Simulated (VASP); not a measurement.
# GaSe (P6_3/mmc) in VASP: settings compared, part 3 of 3

VASP 6.6.1. The steps go on from the part before.

**6. Band structure, TB-mBJ, spin-orbit coupling, no magnetisation**

The input, POSCAR:

```
GaSe                                    
1.0
    3.7709714895     -0.0000000000      0.0000000000
   -1.8854857447      3.2657571068     -0.0000000000
    0.0000000000      0.0000000000     15.9666906441
  Ga              Se            
     4     4
Direct
     0.3333333332999970    0.6666666667000030    0.1734622962948735
     0.6666666667000030    0.3333333332999970    0.6734622962948734
     0.3333333332999970    0.6666666667000030    0.3265377037051265
     0.6666666667000030    0.3333333332999970    0.8265377037051266
     0.3333333332999970    0.6666666667000030    0.5995067271578944
     0.6666666667000030    0.3333333332999970    0.0995067271578945
     0.3333333332999970    0.6666666667000030    0.9004932728421056
     0.6666666667000030    0.3333333332999970    0.4004932728421055
```

The input, INCAR.step1:

```
PREC = Accurate ; ENCUT = 520
EDIFF = 1E-5 ; ISMEAR = 0
SIGMA = 0.03 ; LREAL = False
LASPH = True ; NELM = 80
ALGO = Normal ; ISIF = 2
LWAVE = True ; LCHARG = False
MAGMOM = 0 0 0 0 0 0 0 0 0 0 0 0 0 0 0 0 0 0 0 0 0 0 0 0 ; LORBIT = 11
LSORBIT = True ; GGA_COMPAT = False
NBANDS = 94 ; KPAR = 4
GGA = PE
```

The input, INCAR.step2:

```
PREC = Accurate ; ENCUT = 520
EDIFF = 1E-7 ; ISMEAR = 0
SIGMA = 0.03 ; LREAL = False
LASPH = True ; NELM = 80
ALGO = Normal ; ISIF = 2
LWAVE = False ; LCHARG = False
MAGMOM = 0 0 0 0 0 0 0 0 0 0 0 0 0 0 0 0 0 0 0 0 0 0 0 0 ; LORBIT = 11
LSORBIT = True ; GGA_COMPAT = False
METAGGA = MBJ ; NBANDS = 94
KPAR = 4 ; ISTART = 1
```

The input, KPOINTS:

```
Automatic mesh
0
Gamma
  12 12 2
```

KPOINTS_OPT is that of step 5.

Potentials or basis: VASP PAW PBE potentials, release 64 (Ga_d, Se).

Started as:

```console
$ cat potpaw_PBE.64/Ga_d/POTCAR potpaw_PBE.64/Se/POTCAR > POTCAR
$ cp INCAR.step1 INCAR
$ mpirun -np 4 vasp_ncl > vasp.out
$ cp INCAR.step2 INCAR
$ mpirun -np 4 vasp_ncl > vasp.out
```

OUTCAR:

```text
PREC = Accurate
   ENCUT = 520
   EDIFF = 1E-7
   ISMEAR = 0
   LREAL = False
   LASPH = True
   NELM = 80
   ISIF = 2
   LORBIT = 11
   LSORBIT = True
   METAGGA = MBJ
   ISTART = 1

 ion  position               nearest neighbor table
   1  0.333  0.667  0.173-   3 2.44   6 2.48   6 2.48   6 2.48
   2  0.667  0.333  0.673-   4 2.44   5 2.48   5 2.48   5 2.48
   3  0.333  0.667  0.327-   1 2.44   8 2.48   8 2.48   8 2.48
   4  0.667  0.333  0.827-   2 2.44   7 2.48   7 2.48   7 2.48
   5  0.333  0.667  0.600-   2 2.48   2 2.48   2 2.48
   6  0.667  0.333  0.100-   1 2.48   1 2.48   1 2.48
   7  0.333  0.667  0.900-   4 2.48   4 2.48   4 2.48
   8  0.667  0.333  0.400-   3 2.48   3 2.48   3 2.48

  LATTYP: Found a hexagonal cell.
 ALAT       =     3.7709714895
 C/A-ratio  =     4.2341053727

  Lattice vectors:

 A1 = (   3.7709714895,   0.0000000000,   0.0000000000)
 A2 = (  -1.8854857447,   3.2657571068,   0.0000000000)
 A3 = (   0.0000000000,   0.0000000000,  15.9666906441)

Analysis of symmetry for initial positions (statically):
=====================================================================
 Subroutine PRICEL returns:
 Original cell was already a primitive cell.

 Routine SETGRP: Setting up the symmetry group for a
 hexagonal supercell.

 Subroutine GETGRP returns: Found 24 space group operations
 (whereof 12 operations were pure point group operations)
 out of a pool of 24 trial point group operations.

The static configuration has the point symmetry D_3d.
 The point group associated with its full space group is D_6h.

Analysis of symmetry for dynamics (positions and initial velocities):
=====================================================================
 Subroutine PRICEL returns:
 Original cell was already a primitive cell.

 Routine SETGRP: Setting up the symmetry group for a
 hexagonal supercell.

 Subroutine GETGRP returns: Found 24 space group operations
 (whereof 12 operations were pure point group operations)
 out of a pool of 24 trial point group operations.

The dynamic configuration has the point symmetry D_3d.
[... 2414 lines left out ...]

 Spin-Orbit-Coupling matrix elements

 Ion:    1  E_soc:     -0.0107702
 l=   1
     0.0000000    -0.0010580    -0.0009162
    -0.0010580     0.0000000    -0.0010580
    -0.0009162    -0.0010580     0.0000000
 l=   2
     0.0000000    -0.0001547     0.0000000    -0.0001547    -0.0006212
    -0.0001547     0.0000000    -0.0004797    -0.0001537    -0.0001547
     0.0000000    -0.0004797     0.0000000    -0.0004797     0.0000000
    -0.0001547    -0.0001537    -0.0004797     0.0000000    -0.0001547
    -0.0006212    -0.0001547     0.0000000    -0.0001547     0.0000000
 l=   3
     0.0000000     0.0000000     0.0000000     0.0000000     0.0000000     0.0000000     0.0000000
     0.0000000     0.0000000     0.0000000     0.0000000     0.0000000     0.0000000     0.0000000
     0.0000000     0.0000000     0.0000000     0.0000000     0.0000000     0.0000000     0.0000000
     0.0000000     0.0000000     0.0000000     0.0000000     0.0000000     0.0000000     0.0000000
[... 129 lines left out ...]
 l=   2
     0.0000000    -0.0000006     0.0000000    -0.0000006    -0.0000053
    -0.0000006     0.0000000    -0.0000001     0.0000040    -0.0000006
     0.0000000    -0.0000001     0.0000000    -0.0000001     0.0000000
    -0.0000006     0.0000040    -0.0000001     0.0000000    -0.0000006
    -0.0000053    -0.0000006     0.0000000    -0.0000006     0.0000000
 l=   3
     0.0000000     0.0000000     0.0000000     0.0000000     0.0000000     0.0000000     0.0000000
     0.0000000     0.0000000     0.0000000     0.0000000     0.0000000     0.0000000     0.0000000
     0.0000000     0.0000000     0.0000000     0.0000000     0.0000000     0.0000000     0.0000000
     0.0000000     0.0000000     0.0000000     0.0000000     0.0000000     0.0000000     0.0000000
     0.0000000     0.0000000     0.0000000     0.0000000     0.0000000     0.0000000     0.0000000
     0.0000000     0.0000000     0.0000000     0.0000000     0.0000000     0.0000000     0.0000000
     0.0000000     0.0000000     0.0000000     0.0000000     0.0000000     0.0000000     0.0000000

 total charge

# of ion       s       p       d       tot
------------------------------------------
    1        0.773   0.611   9.995  11.379
    2        0.773   0.611   9.995  11.379
    3        0.773   0.611   9.995  11.379
    4        0.773   0.611   9.995  11.379
    5        1.588   2.554   0.032   4.175
    6        1.588   2.554   0.032   4.175
    7        1.588   2.554   0.032   4.175
    8        1.588   2.554   0.032   4.175
--------------------------------------------------
tot          9.446  12.663  40.110  62.219

 magnetization (x)

# of ion       s       p       d       tot
------------------------------------------
    1        0.000   0.000   0.000   0.000
    2       -0.000  -0.000   0.000  -0.000
    3       -0.000  -0.000  -0.000  -0.000
    4        0.000   0.000   0.000   0.000
    5       -0.000  -0.000  -0.000  -0.000
    6        0.000   0.000   0.000   0.000
    7        0.000   0.000   0.000   0.000
    8       -0.000   0.000  -0.000  -0.000
--------------------------------------------------
tot         -0.000   0.000   0.000   0.000

 magnetization (y)

# of ion       s       p       d       tot
------------------------------------------
    1       -0.000   0.000  -0.000  -0.000
    2        0.000   0.000   0.000   0.000
    3       -0.000  -0.000   0.000  -0.000
    4        0.000  -0.000  -0.000  -0.000
    5        0.000   0.000  -0.000   0.000
    6        0.000   0.000   0.000   0.000
    7        0.000   0.000  -0.000  -0.000
    8        0.000   0.000   0.000   0.000
--------------------------------------------------
tot          0.000   0.000  -0.000   0.000

 magnetization (z)

# of ion       s       p       d       tot
------------------------------------------
    1        0.000   0.000   0.000   0.000
    2        0.000   0.000   0.000   0.000
    3        0.000   0.000   0.000   0.000
    4        0.000   0.000   0.000   0.000
    5        0.000   0.000   0.000   0.000
    6        0.000   0.000   0.000   0.000
    7        0.000   0.000   0.000   0.000
    8        0.000   0.000   0.000   0.000
--------------------------------------------------
tot          0.000   0.000   0.000   0.000
```

OSZICAR.step1:

```text
N       E                     dE             d eps       ncg     rms          rms(c)
DAV:   1     0.862461979507E+03    0.86246E+03   -0.32330E+04  8074   0.227E+03
DAV:   2     0.176405222671E+03   -0.68606E+03   -0.65632E+03  7264   0.679E+02
DAV:   3    -0.109710820956E+02   -0.18738E+03   -0.17776E+03  9228   0.221E+02
DAV:   4    -0.295672682540E+02   -0.18596E+02   -0.18276E+02  8200   0.685E+01
DAV:   5    -0.308133859201E+02   -0.12461E+01   -0.12407E+01  9948   0.190E+01    0.769E+00
DAV:   6    -0.303853021489E+02    0.42808E+00   -0.80571E-01 10050   0.135E+01    0.450E+00
DAV:   7    -0.303283930480E+02    0.56909E-01   -0.67171E-01  8472   0.406E+00    0.117E+00
DAV:   8    -0.303335508262E+02   -0.51578E-02   -0.96047E-02  8526   0.284E+00    0.607E-01
DAV:   9    -0.303349388347E+02   -0.13880E-02   -0.14140E-02 10232   0.601E-01    0.174E-01
DAV:  10    -0.303351564653E+02   -0.21763E-03   -0.24890E-03  8868   0.411E-01    0.830E-02
DAV:  11    -0.303353376207E+02   -0.18116E-03   -0.10043E-03  8416   0.195E-01    0.337E-02
DAV:  12    -0.303354250529E+02   -0.87432E-04   -0.18540E-04  8556   0.120E-01    0.268E-02
DAV:  13    -0.303354410758E+02   -0.16023E-04   -0.38117E-05  6720   0.338E-02    0.124E-02
DAV:  14    -0.303354412136E+02   -0.13781E-06   -0.35657E-06  5202   0.159E-02
   1 F= -.30335441E+02 E0= -.30335441E+02  d E =-.855646E-11  mag=     0.0000     0.0000    -0.0000
```

Run time: 61 min. Hardware: 4 MPI ranks of Intel Xeon Platinum 8375C at 2.90GHz (Ice Lake), shared host; peak memory 1.9 GiB.

What came out:

```yaml
Valence_electrons_inside_the_program's_atomic_spheres: Ga 11.38; Se 4.17
```

Caveat: the PAW data sets were made with another functional, which shifts forces and pressure a little.

**7. Overview**

| level | potentials or basis | spin | gap on the mesh (eV) | pressure (GPa) | largest force (eV/Å) |
| --- | --- | --- | --- | --- | --- |
| PBE | VASP PAW PBE potentials, release 64 (Ga_d, Se) | off | 0.85 | 2.0 | 0.01 |
| LDA | VASP PAW LDA potentials, release 64 (Ga_d, Se) | off | 0.64 | -2.6 | 0.31 |
| PBE | VASP PAW PBE potentials, release 64 (Ga_d, Se) | SOC, no magnetisation | - | 2.0 | 0.01 |
| TB-mBJ | VASP PAW PBE potentials, release 64 (Ga_d, Se) | off | 1.86 | - | - |
| TB-mBJ | VASP PAW PBE potentials, release 64 (Ga_d, Se) | SOC, no magnetisation | - | - | - |

Alike in all rows: task band structure; cell as given; k mesh 12 × 12 × 2; cutoff (eV) 520; smearing gaussian 0.03 eV.

Caveats: this functional lacks dispersion, which binds the layers, so the pressure and a relaxed spacing across them are unreliable (some runs); the PAW data sets were made with another functional, which shifts forces and pressure a little (some runs).

Total energies depend on the potentials used, so only differences within one code and one set of settings carry meaning.
